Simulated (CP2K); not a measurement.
HgS:

```xyz
2
Lattice="3.9467 0.0000 0.0000 1.9734 3.4180 0.0000 1.9734 1.1393 3.2225" Properties=species:S:1:pos:R:3 pbc="T T T"
Hg    0.0000    0.0000    0.0000
S     3.9467    2.2787    1.6112
```

Measurements of this composition are mostly on another form, of space group No. 152.

```yaml
Program: CP2K 2026.2
Task: single point
Functional: PBE
Potentials_or_basis: POTENTIAL_UZH Hg GTH-PBE-q12, S GTH-PBE-q6; TZVP-MOLOPT-PBE-GTH basis
Density_cutoff: 6123 eV
k_mesh: 8 × 8 × 8
Occupations: fermi-dirac, width 0.05 eV
Spin: no spin polarisation
```

On this cell: pressure 0.0 GPa; largest force zero by symmetry; band gap on the k mesh none (metal or under the smearing width).

The same run follows on a disturbed copy (atoms moved at random, drawn with an rms of 0.05 Å):

```xyz
2
Lattice="3.9467 0.0000 0.0000 1.9734 3.4180 0.0000 1.9734 1.1393 3.2225" Properties=species:S:1:pos:R:3 pbc="T T T"
Hg   -0.0384    0.0202    0.0021
S     3.9571    2.2594    1.6232
```

What does the disturbed cell give?

The energy (extrapolated to zero smearing) moves by +1.7 meV/atom; pressure 0.1 GPa; largest force 0.108 eV/Å; band gap on the k mesh none (metal or under the smearing width).

Forces on the atoms (eV/Å):
```
Hg   0.083 -0.067  0.018
S   -0.083  0.067 -0.018
```

Stress tensor (GPa, compression positive):
```
 0.10 -0.05  0.10
-0.05  0.06 -0.03
 0.10 -0.03  0.11
```

Caveats: the basis of atomic orbitals isn't converged, which shifts pressures, moduli and gaps.

Time and hardware: of two timed runs behind this (PBE single point; inputs of 2 atoms), the shorter took 33 s of wall time and the longer 45 s, on one thread of Intel Xeon Platinum 8488C (Sapphire Rapids). Launch command: `OMP_NUM_THREADS=1 cp2k.psmp -i hgs_scf.inp -o hgs_scf.out`. The hosts were shared with other jobs, which can slow a run.
